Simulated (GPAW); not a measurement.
# SnPt (P6_3/mmc) in GPAW: settings compared

Aim: see how the results for SnPt move with the level of theory and the settings. Levels: LDA, PBEsol. Tasks: equation of state.

Program: GPAW 26.7.0. These are calculated values, not measurements. Logs are shortened: lines on timing, memory, paths and dates and some standing lists are left out, and cuts for length are marked. The log counts tension as positive stress, the text compression.

## Step 1: The structure

It takes space group P6_3/mmc (No. 194, hexagonal). Conventional cell: a = 4.101 Å, b = 4.101 Å, c = 5.441 Å, α = 90.00°, β = 90.00°, γ = 120.00°. Pt (site symmetry -3m) is surrounded by 2 Pt at 2.72 Å and 6 Sn at 2.73 Å. Around Sn (site symmetry -6m2) lie 6 Pt at 2.73 Å.

## Step 2: Equation of state, LDA

File run.py:

```python
from ase import Atoms
from ase.eos import EquationOfState
from ase.io import Trajectory
from ase.units import GPa
from gpaw import GPAW, PW

atoms = Atoms(['Pt', 'Pt', 'Sn', 'Sn'],
              cell=[[4.1014, 0.0, 0.0],
                    [-2.0507, 3.5519165911, 0.0],
                    [0.0, 0.0, 5.4405]],
              scaled_positions=[[0.0, 0.0, 0.5],
                                [0.0, 0.0, 0.0],
                                [0.6666666667, 0.3333333333, 0.75],
                                [0.3333333333, 0.6666666667, 0.25]],
              pbc=True)

traj = Trajectory('eos.traj', 'w')
volumes, energies = [], []
for x in [0.94, 0.96, 0.98, 1.0, 1.02, 1.04, 1.06]:
    a = atoms.copy()
    a.set_cell(atoms.cell * x**(1 / 3), scale_atoms=True)
    calc = GPAW(mode=PW(600),
                xc='LDA',
                kpts={'size': (5, 5, 4), 'gamma': True},
                occupations={'name': 'fermi-dirac', 'width': 0.05},
                nbands=49,
                convergence={'density': 1e-05, 'energy': 1e-05},
                maxiter=150,
                txt=f'eos-{x:.2f}.txt')
    a.calc = calc
    energies.append(a.get_potential_energy(force_consistent=True))
    volumes.append(a.get_volume())
    p = -a.get_stress()[:3].mean() / GPa
    calc.write(f'eos-{x:.2f}.gpw')
    traj.write(a)
    print(f'{x:.2f} {volumes[-1]:10.4f} A^3 {energies[-1]:14.6f} eV {p:9.3f} GPa', flush=True)

v0, e0, B = EquationOfState(volumes, energies, eos='birchmurnaghan').fit()
print(f'V0 = {v0:.4f} A^3, E0 = {e0:.6f} eV, B0 = {B / GPa:.2f} GPa')
```

Potentials or basis: the program's PAW data sets (release 1.2.1) made for this functional, pw.

Launch:

```
OMP_NUM_THREADS=1 python run.py
```

What it wrote:

```text
__  _  _
 | _ |_)|_||  |
 |__||  | ||/\| - 26.7.0

Input parameters:
  mode=PW(ecut=600.0),
  convergence={'density': 1e-05, 'energy': 1e-05},
  kpts=MonkhorstPack(size=(5, 5, 4), gamma=True),
  maxiter=150,
  nbands=49,
  occupations=Occupations(name='fermi-dirac', width=0.05),
  xc=XC(name='LDA')

Diagonalizing LCAO Hamiltonian
Converting LCAO to pw mode

             Sn

       PtSn

       Pt

Atoms  # Å, Bohr magnetons
|   | symbol |         x |        y |        z |    initial magnetic moments |
|---|--------|-----------|----------|----------|-----------------------------|
| 0 |     Pt |  0.000000 | 0.000000 | 2.664719 | ( 0.0000,  0.0000,  0.0000) |
| 1 |     Pt |  0.000000 | 0.000000 | 0.000000 | ( 0.0000,  0.0000,  0.0000) |
| 2 |     Sn |  2.008837 | 1.159803 | 3.997079 | ( 0.0000,  0.0000,  0.0000) |
| 3 |     Sn | -0.000000 | 2.319605 | 1.332360 | ( 0.0000,  0.0000,  0.0000) |

Unit cell  # Å
| periodic |         x |        y |        z |  lengths |     angles |
|----------|-----------|----------|----------|----------|------------|
|      yes |  4.017674 | 0.000000 | 0.000000 | 4.017674 |  90.000000 |
|      yes | -2.008837 | 3.479408 | 0.000000 | 4.017674 |  90.000000 |
|      yes |  0.000000 | 0.000000 | 5.329438 | 5.329438 | 120.000000 |

Number of symmetries: 12
Symmetry operations  # r_c * U_cc + t_c -> r_c
|    | kind |            matrix            |
|----|------|------------------------------|
|  0 |  σ   |  1, 1, 0,  0,-1, 0,  0, 0, 1 |
|  1 |  S6  |  1, 1, 0, -1, 0, 0,  0, 0,-1 |
|  2 |  E   |  1, 0, 0,  0, 1, 0,  0, 0, 1 |
|  3 |  C2  |  1, 0, 0, -1,-1, 0,  0, 0,-1 |
|  4 |  C2  |  0, 1, 0,  1, 0, 0,  0, 0,-1 |
|  5 |  C3  |  0, 1, 0, -1,-1, 0,  0, 0, 1 |
|  6 |  S6  |  0,-1, 0,  1, 1, 0,  0, 0,-1 |
|  7 |  σ   |  0,-1, 0, -1, 0, 0,  0, 0, 1 |
|  8 |  σ   | -1, 0, 0,  1, 1, 0,  0, 0, 1 |
|  9 |  i   | -1, 0, 0,  0,-1, 0,  0, 0,-1 |
| 10 |  C3  | -1,-1, 0,  1, 0, 0,  0, 0, 1 |
| 11 |  C2  | -1,-1, 0,  0, 1, 0,  0, 0,-1 |

BZ-sampling:
  Number of BZ points: 100
  Number of IBZ points: 17

  Monkhorst-Pack size: [5, 5, 4]
  Monkhorst-Pack shift: [0.0, 0.0, 0.125]

K-points  # in reciprocal-cell coordinates
|     |                                coordinates |     weight |
|-----|--------------------------------------------|------------|
|   0 | (  0.00000000,   0.00000000,   0.00000000) | 0.01000000 |
|   1 | (  0.00000000,   0.00000000,   0.25000000) | 0.02000000 |
|   2 | (  0.00000000,   0.00000000,   0.50000000) | 0.01000000 |
|   3 | (  0.20000000,   0.00000000,  -0.25000000) | 0.06000000 |
|   4 | (  0.20000000,   0.00000000,   0.00000000) | 0.06000000 |
|   5 | (  0.20000000,   0.00000000,   0.25000000) | 0.06000000 |
|   6 | (  0.20000000,   0.00000000,   0.50000000) | 0.06000000 |
|   7 | (  0.40000000,  -0.20000000,   0.00000000) | 0.06000000 |
|   8 | (  0.40000000,  -0.20000000,   0.25000000) | 0.12000000 |
|   9 | (  0.40000000,  -0.20000000,   0.50000000) | 0.06000000 |
| ... |                                            |            |
|  16 | (  0.40000000,   0.40000000,   0.50000000) | 0.06000000 |

Plane wave coefficients: 2498
Cutoff: 600.0 eV

Spin-components: 1 (collinear spins)
Bands:           49
Projectors:      24
Spin-degeneracy: 2
Datatype:        complex128

Parallelization:
  kpt:    1
  domain: 1
  band:   1

Density:
  Valence electrons: 60.0
  Components: 1
  Grid points: [24 24 32]
  Charge: 0.0  # |e|

Potential:
  Grid points: [24 24 32]

species:
  Pt:
    name:    Platinum
    Z:       78.0
    valence: 16
    core:    62
    charge:  0.0  # [|e|]
    compensation charges:
      type: gauss
      rc: 0.41  # [Å]
      lmax: 2
    cutoffs:
      filter: 2.26  # [Å]
      core: 2.26  # [Å]
    projectors
    | kind |    occ | energy [eV] | rcut [Å] |
    |------|--------|-------------|----------|
    |   6s |  1.000 |      -5.930 |    1.307 |
    |   5p |  6.000 |     -56.318 |    1.371 |
    |   6p |  0.000 |      -0.962 |    1.371 |
    |   5d |  9.000 |      -6.387 |    1.307 |
    |    s |        |      21.281 |    1.307 |
    |    d |        |      20.825 |    1.307 |

    Using partial waves for Pt as LCAO basis

  Sn:
    name:    Tin
    Z:       50.0
    valence: 14
    core:    36
    charge:  0.0  # [|e|]
    compensation charges:
      type: gauss
      rc: 0.38  # [Å]
      lmax: 2
    cutoffs:
      filter: 2.23  # [Å]
      core: 2.35  # [Å]
    projectors
    | kind |    occ | energy [eV] | rcut [Å] |
    |------|--------|-------------|----------|
    |   5s |  2.000 |     -10.799 |    1.201 |
    |   5p |  2.000 |      -3.869 |    1.270 |
    |   4d | 10.000 |     -25.910 |    1.185 |
    |    s |        |      16.413 |    1.201 |
    |    p |        |      23.342 |    1.270 |
    |    d |        |       1.302 |    1.185 |

    Using partial waves for Sn as LCAO basis

Reference energy: -1335924.671360  # eV

eigensolver:
  PPCG
  Converge bands: occupied
  niter=2

density mixing:
  MSR1-Mixer
  Pratt-step length: 0.05
  Maximum mixing coefficient: 0.75
  Old densities: 10
  SVD Regularization: 0.005
  Good broyden scale: 1.0
  Trust region scale: 1.0
  Backstep threshold: 4.0
  History deletion threshold: 6.0
  Fourier metric: weight=20.0, sigma=0.015

occupation numbers:
  Fermi-Dirac:
    width: 0.0500  # eV

poisson solver:
  ecut: 4800.0  # eV

xc functional:
  name: None

convergence criteria:
- Maximum integral of absolute [dens]ity change: 1e-05 electrons / valence electron
- Maximum [total energy] change in last 3 cyles: 1e-05 eV / valence electron
- Maximum integral of absolute [eigenst]ate change: 4e-08 eV^2 / valence electron
maximum number of iterations: 150

SCF iterations
|iter     | |      energy | eigst |  dens |
|---------|-|-------------|-------|-------|
|iter:   1| |  -28.479624 | +0.53 |       |
|iter:   2| |  -28.459650 | -1.53 | -1.32 |
|iter:   3| |  -28.133694 | -1.42 | -1.33 |
|iter:   4| |  -27.588168 | -2.11 | -1.54 |
|iter:   5| |  -27.582358 | -3.74 | -2.40 |
|iter:   6| |  -27.582270 | -4.19 | -2.72 |
|iter:   7| |  -27.581292 | -4.63 | -2.91 |
|iter:   8| |  -27.581382 | -5.48 | -3.46 |
|iter:   9| |  -27.581381c| -6.49 | -4.10 |
|iter:  10| |  -27.581380c| -7.71c| -4.72 |
|iter:  11| |  -27.581380c| -8.17c| -5.32c|

Converged in 11 steps
Energy contributions relative to reference atoms: (reference = -1335924.671360)

Energy contributions:
  Kinetic:          25.369266
  Coulomb:         -22.891509
  Zero:             -1.319812
  External:          0.000000
  Xc:              -28.733300
  Entropy:          -0.012047
  Spinorbit:         0.000000
  ----------------------------
  Free energy:     -27.587404
  Extrapolated:    -27.581380

dipole moment: (-13.807745, -23.915717, -18.315948)  # |e|*Ang

Fermi level: 10.348
Eigenvalues  # (at kpt = [0.000, 0.000, 0.000])
| band index |      eig [eV] | occ [0-2] |
|------------|---------------|-----------|
|          0 |       -43.166 |     2.000 |
|        ... |               |           |
|         20 |         4.553 |     2.000 |
|         21 |         4.553 |     2.000 |
|         22 |         5.811 |     2.000 |
|         23 |         5.812 |     2.000 |
|         24 |         6.872 |     2.000 |
|         25 |         6.872 |     2.000 |
[... 8 lines left out ...]
|         34 |        15.995 |     0.000 |
|         35 |        16.930 |     0.000 |
|        ... |               |           |
|         48 |        26.129 |     0.000 |

No gap
No difference between direct/indirect transitions

Stress tensor  # eV/Ang^3
|         x |         y |         z |
|-----------|-----------|-----------|
| -0.053460 |  0.000000 |  0.000000 |
|  0.000000 | -0.053460 |  0.000000 |
|  0.000000 |  0.000000 | -0.053577 |

# Writing to eos-0.94.gpw (mode='')
```

Run time: 3.5 min. Hardware: 1 thread of Intel Xeon Platinum 8488C (Sapphire Rapids), shared host; peak memory 0.33 GiB.

What came out:

```yaml
Equilibrium_volume: 19.55 Å³/atom
Bulk_modulus_at_fixed_shape_and_positions: 157 GPa
Pressure_derivative_of_the_bulk_modulus: 5.2
```

Energy against volume, from the lowest point:
| volume (Å³/atom) | energy (meV/atom) |
| --- | --- |
| 18.625 | 23.23 |
| 19.022 | 6.97 |
| 19.418 | 0.00 |
| 19.814 | 1.25 |
| 20.210 | 9.76 |
| 20.607 | 24.67 |
| 21.003 | 45.21 |

Caveat: the cell was scaled at fixed shape and fractional positions, which overstates the stiffness of a crystal with free parameters, most of all of layers and chains. Spin-orbit coupling is left out, which matters for the levels of Pt.

## Step 3: Equation of state, PBEsol

Edit run.py of step 2 so:

```diff
@@ -4,3 +4,5 @@
 from ase.units import GPa
-from gpaw import GPAW, PW
+from gpaw import GPAW, PW, setup_paths
+
+setup_paths.insert(0, '.')
 
@@ -22,3 +24,3 @@
     calc = GPAW(mode=PW(600),
-                xc='LDA',
+                xc='PBEsol',
                 kpts={'size': (5, 5, 4), 'gamma': True},
```

Potentials or basis: PAW data sets generated in the run's folder for this functional, pw.

Launch:

```
gpaw-setup -f PBEsol Pt Sn
OMP_NUM_THREADS=1 python run.py
```

Wall time 3.6 min (1 thread of Intel Xeon Platinum 8488C (Sapphire Rapids), shared host); peak memory 0.39 GiB.

The run converged. Its results:

- Equilibrium volume: 20.01 Å³/atom
- Bulk modulus at fixed shape and positions: 147 GPa
- Pressure derivative of the bulk modulus: 5.1

Energy against volume, from the lowest point:
| volume (Å³/atom) | energy (meV/atom) |
| --- | --- |
| 18.625 | 50.07 |
| 19.022 | 23.98 |
| 19.418 | 7.66 |
| 19.814 | 0.00 |
| 20.210 | 0.01 |
| 20.607 | 6.81 |
| 21.003 | 19.61 |

Caveat: the cell was scaled at fixed shape and fractional positions, which overstates the stiffness of a crystal with free parameters, most of all of layers and chains. Spin-orbit coupling is left out, which matters for the levels of Pt.
